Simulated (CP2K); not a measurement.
## MnSe under changes of volume

One of the cells (20.443 Å³/atom); the others are scaled copies at fixed shape and fractional positions:

```
CELL_PARAMETERS angstrom
3.86687 0.00000 0.00000
1.93344 3.34881 0.00000
1.93344 1.11627 3.15729
ATOMIC_POSITIONS crystal
Se 0.50000 0.50000 0.50000
Mn 0.00000 0.00000 0.00000
```

The cell is a database's computed one.

- Program: CP2K 2026.2
- Functional: LDA
- Potentials or basis: GTH_POTENTIALS Se GTH-PADE-q6, Mn GTH-PADE-q15; TZVP-MOLOPT-PBE-GTH, TZVP-MOLOPT-SR-GTH basis
- Density cutoff: 6803 eV
- k mesh: 8 × 8 × 8
- Occupations: fermi-dirac, width 0.05 eV
- Spin: collinear spin, ferromagnetic start
- Starting moments: [0.0, 4.0] μB

| volume (Å³/atom) | energy over the lowest point (meV/atom) | pressure (GPa) | moment (μB per cell) |
| --- | --- | --- | --- |
| 19.216 | 0.00 | -5.2 | 4.66 |
| 19.625 | 14.98 | -6.5 | 4.67 |
| 20.034 | ? | ? | ? |
| 20.443 | 54.04 | -8.4 | 4.73 |
| 20.851 | 76.59 | -9.1 | 4.77 |
| 21.260 | 100.59 | -9.6 | 4.81 |
| 21.669 | 125.80 | -10.1 | 4.85 |

Task: What does the run at 20.034 Å³/atom give?

Result: Energy over the lowest point 33.29 meV/atom; pressure -7.6 GPa; moment 4.69 μB per cell.

Worked out: A Birch-Murnaghan fit of order 3 (a polynomial in V^(-2/3)) to the other rows has no minimum within the range. It gives 33.26 meV/atom at 20.034 Å³/atom, against the run's 33.29, and -dE/dV = -7.7 GPa, against -7.6. A parabola through the other rows of the moment, of slope 0.0677 μB per Å³/atom there, gives 4.70 μB, against the run's 4.69.

Energies are extrapolated to zero smearing.

Caveats: the basis of atomic orbitals isn't converged, which shifts pressures, moduli and gaps; a cell with one magnetic atom can't hold antiferromagnetic order, which such compounds often take.

Cost: 7 timed runs behind this (LDA single point; inputs of 2 atoms) took 53 to 75 s of wall time each (median 63 s), on one thread of Arm Neoverse V2. Launch command: `OMP_NUM_THREADS=1 cp2k.psmp -i mnse_eos.inp -o mnse_eos.out`. The hosts were shared with other jobs, which can slow a run.
